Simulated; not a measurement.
**TaO2: the effect of Hubbard term**

TaO2:

```
CELL_PARAMETERS angstrom
5.00715 0.00000 0.00000
0.00000 5.00715 0.00000
0.00000 0.00000 2.87610
ATOMIC_POSITIONS crystal
Ta 0.50000 0.50000 0.00000
Ta 0.00000 0.00000 0.50000
O 0.78528 0.78528 0.00000
O 0.21472 0.21472 0.00000
O 0.28528 0.71472 0.50000
O 0.71472 0.28528 0.50000
```

The cell comes from a database or a generator and needn't be the stable form of this composition.

Alike in all runs:

| Property | Result |
| --- | --- |
| Program | unnamed code |
| Task | band structure |
| Functional | PBEsol |
| Potentials or basis | built-in PAW |
| Cutoff | 420 eV (not typed: the program's choice for these potentials) |
| k mesh | 6 × 6 × 9 |
| Occupations | fermi-dirac, width 0.05 eV |
| Spin | no spin polarisation |
| Path | [["G", "X", "M", "G", "Z", "R", "A", "Z"], ["X", "R"], ["M", "A"]] |
| Points for each segment of the path | 14 |
| Hubbard projectors | ortho-atomic (the default) |
| Double counting | fll (the default) |

```tsv
Hubbard term	pressure (GPa)	largest force (eV/Å)
none	-8.4	0.34
Ta d U = 1 eV	-7.6	0.24
Ta d U = 2 eV	-6.6	0.10
Ta d U = 3 eV	-5.2	0.07
Ta d U = 4 eV	-3.9	0.15
Ta d U = 5 eV	-3.0	0.10
Ta d U = 6 eV	-2.0	0.04
Ta d U = 8 eV	?	?
```

Task: What does the run with Hubbard term Ta d U = 8 eV give?

Result: Pressure 0.2 GPa; largest force 0.07 eV/Å.

Worked out: A parabola through the other rows of the pressure, of slope 1.15 GPa per eV there, extrapolates to 0.4 GPa, against the run's 0.2. The largest force follows no smooth curve through the other rows.

Caveats: the PAW data sets come from PBE, with cores solved anew for the run's functional, which leaves a small shift of forces and pressure; U without spin polarisation on a metal has little footing (some runs).

Wall times with 6 atoms in the input: PBEsol+U band structure (7 runs), 11 to 14 s each; PBEsol band structure, 11 s. They ran on 2 threads of Arm Neoverse V1. Launch command: `dft run input.yaml --threads 2 --pin off --max-ram 5632MiB --backend cpu --events-out ev --progress --plain --runs-dir out`. This isn't a like-for-like benchmark. The hosts were shared with other jobs. The program was a development build.
